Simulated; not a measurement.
# AlAs with yttrium replacing Al: Gradients around a point defect

Defect: yttrium replacing Al, neutral cell, 54 atoms; a supercell of AlAs (zinc blende type, F-43m) built from a COD entry, with the ions relaxed around the defect (PBE).

```cif
data_YAl26As27
_symmetry_space_group_name_H-M 'F-43m'
_symmetry_Int_Tables_number 216
_cell_length_a 16.9824
_cell_length_b 16.9824
_cell_length_c 16.9824
_cell_angle_alpha 90.000
_cell_angle_beta 90.000
_cell_angle_gamma 90.000
loop_
_atom_site_label
_atom_site_type_symbol
_atom_site_symmetry_multiplicity
_atom_site_Wyckoff_symbol
_atom_site_fract_x
_atom_site_fract_y
_atom_site_fract_z
Y Y 4 a 0.0000 0.0000 0.0000
Al2 Al 48 h 0.1684 0.0001 0.1684
Al5 Al 16 e 0.3334 0.8334 0.1666
Al9 Al 16 e 0.6666 0.6666 0.3334
Al15 Al 24 f 0.5000 0.6666 0.5000
As28 As 16 e 0.0915 0.9085 0.0915
As29 As 24 g 0.2500 0.9165 0.2500
As33 As 48 h 0.5833 0.7500 0.4167
As41 As 16 e 0.4167 0.5833 0.4167
As54 As 4 c 0.7500 0.2500 0.7500
```

One atom of each set is listed; the run and its k-mesh use a cell of 54 atoms with edges of 12.01, 12.01, 12.01 Å.

Method: Kohn–Sham DFT, PBE, plane waves and PAW, scalar-relativistic, 420 eV cutoff, Γ-centred 2×2×2 k-points, Fermi–Dirac smearing 0.01 eV.

V_zz is the principal component of the electric field gradient with the largest magnitude, η = (V_xx − V_yy)/V_zz and C_Q = eQV_zz/h.

Moments used: Q(75As) = 311.0 mb; Q(27Al) = 146.6 mb. A dash for C_Q marks nuclei without such a moment.

Question: List the sites by distance from the defect with their parameters.

Answer: The run is not spin-polarised.

| site | atoms alike | distance (Å) | V_zz (10²¹ V/m²) | η | C_Q (MHz) |
| --- | --- | --- | --- | --- | --- |
| Y | 1 | 0.00 | 0.00 | – | – |
| As28 | 4 | 2.69 | -12.74 | 0.00 | -95.8 |
| Al2 | 12 | 4.04 | -0.49 | 0.15 | -1.73 |
| As33 | 12 | 4.69 | 0.081 | 0.41 | 0.611 |
| Al15 | 6 | 5.66 | -0.014 | 0.31 | -0.051 |
| As29 | 6 | 6.17 | -2.28 | 0.06 | -17.1 |
| Al5 | 4 | 6.93 | -0.007 | 0.00 | -0.024 |
| As41 | 4 | 7.35 | -0.094 | 0.00 | -0.703 |

The nearest sites are listed, then the nearest (where missing) and the farthest of each element: 8 of 10 sites, with |V_zz| up to 0.010 on the others.

In the pure host every site is cubic and has no gradient, so all of these come from the defect and its images; values under about 0.05 can also be noise of the relaxation.

The impurity has 4 As at 2.69 Å.

The defect repeats with the cell of 54 atoms, so it feels its images. As29, Al5 and As41 lie about as near to a second image as to the first, so V_zz and η there (zeros too) aren't those beside a lone defect. The relaxation keeps the site symmetry -43m of the start, so the impurity can't leave its site; a start off the site could end lower. Without spin–orbit coupling (the program notes it for Y) the gradients can shift by some per cent, and by up to a factor of two, as the program warns.

Time and hardware: a run of the calculation behind this (54 atoms in its input) took 71 s of wall time on 4 threads of AMD EPYC 7B13 (Zen 3), with a peak memory of 5.5 GiB. The command was `dft run input.yaml --threads 4 --pin off --max-ram 8192MiB --backend cpu --events-out ev --progress --plain --runs-dir out`. The machine was shared, and the program was a development build.
